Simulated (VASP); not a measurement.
Runs of VASP 6.6.1 on ThP. It takes space group Fm-3m (No. 225, cubic). The conventional cell has a = 5.824 Å, b = 5.824 Å, c = 5.824 Å, α = 90.00°, β = 90.00°, γ = 90.00°. Th (site symmetry m-3m) has 6 P at 2.91 Å as nearest neighbours. P (site symmetry m-3m) is surrounded by 6 Th at 2.91 Å. 

```tsv
task	level	cell	k mesh	cutoff (eV)	optimiser	grid for exact exchange (PRECFOCK)	exchange at q = 0	mesh quality	gap on the mesh (eV)	pressure (GPa)	relaxed volume (Å³/atom)
relaxation of cell and atoms	rSCAN	relaxed	8 × 8 × 8	600	-	-	-	not flagged	none	0.0	25.21
relaxation of the atoms	r2SCAN	atoms relaxed from: atoms moved at random, drawn with an rms of 0.1 Å	6 × 6 × 6	520	BFGS	-	-	not flagged	none	2.6	-
relaxation of cell and atoms	r2SCAN50	relaxed	4 × 4 × 4	600	-	Normal	default	coarse	none	0.0	(a)
relaxation of cell and atoms	r2SCAN	relaxed	8 × 8 × 8	600	-	-	-	not flagged	none	0.0	25.26
```

Alike in all rows: potentials or basis VASP PAW PBE potentials, release 64 (Th, P); no spin polarisation; smearing gaussian 0.05 eV.

Task: Estimate the missing entries.

Result: (a) 24.77.

Caveats: some runs use coarse meshes; the PAW data sets were made with another functional, which shifts forces and pressure a little; spin-orbit coupling is left out, which moves the levels of the heavy elements.

A k mesh can miss the band edges, and the runs leave out spin-orbit coupling on Th.

A gap of «none» marks a metal or a gap under the smearing width.

Wall-clock times with 2 atoms in the input: rSCAN cell relaxation, 2.7 min; r2SCAN cell relaxation, 2.7 min; r2SCAN relaxation, 4 min; r2SCAN50 cell relaxation, 14 min. They ran on one MPI rank of Intel Xeon 6975P-C (Granite Rapids). Launch command of the longest: `mpirun -np 1 vasp_std > vasp.out`. This isn't a like-for-like benchmark. The hosts were shared with other jobs.
